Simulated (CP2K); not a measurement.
The system is Al2O3.

```xyz
10
Lattice="5.5639 0.0000 0.0000 2.8412 4.7838 0.0000 0.0000 0.0000 4.9245" Properties=species:S:1:pos:R:3 pbc="T T T"
Al    0.9764    1.5721    4.5885
Al    6.5548    4.7471    4.5885
Al    1.8503    0.0367    2.1263
Al    7.4287    3.2117    2.1263
O     3.4378    3.7357    2.4088
O     1.5316    1.6321    2.8933
O     6.2198    4.3003    2.8933
O     2.1853    0.4835    0.4310
O     6.8735    3.1517    0.4310
O     4.9674    1.0481    4.8711
```

Measurements of this composition are mostly on another form, of space group No. 167.

Base run:

| Item | Value |
| --- | --- |
| Program | CP2K 2026.2 |
| Functional | optB88-vdW |
| Potentials or basis | POTENTIAL_UZH Al GTH-PBE-q3, O GTH-PBE-q6; DZVP-MOLOPT-PBE-GTH basis |
| Density cutoff | 11565 eV |
| k mesh | 4 × 4 × 4 |
| Occupations | fermi-dirac, width 0.05 eV |
| Spin | no spin polarisation |

Its results: band gap on the k mesh 4.43 eV, direct; pressure 2.7 GPa.

**Question.** After a change of settings the same cell gave: band gap on the k mesh 4.37 eV, direct; pressure 4.1 GPa. Which change was it?
A. functional from optB88-vdW to AM05
B. functional from optB88-vdW to LDA
C. functional from optB88-vdW to r2SCAN
D. functional from optB88-vdW to OLYP

**Answer.** A.

Caveats: the potentials were made for another functional, which shifts forces and pressure; the basis of atomic orbitals isn't converged, which shifts pressures, moduli and gaps.

Runs at the PBE level aren't shown here.

Time and hardware: 6 timed runs behind this (inputs of 10 atoms) took 83 s to 3.4 min of wall time each (median 1.7 min), on one thread of Intel Xeon 6975P-C (Granite Rapids). Of these: LDA band structure, 92 s; AM05 single point, 97 s; optB88-vdW single point, 1.8 min; OLYP single point, 2.2 min; r2SCAN band structure, 3.4 min. This isn't a like-for-like benchmark. The hosts were shared, so the times are rough.
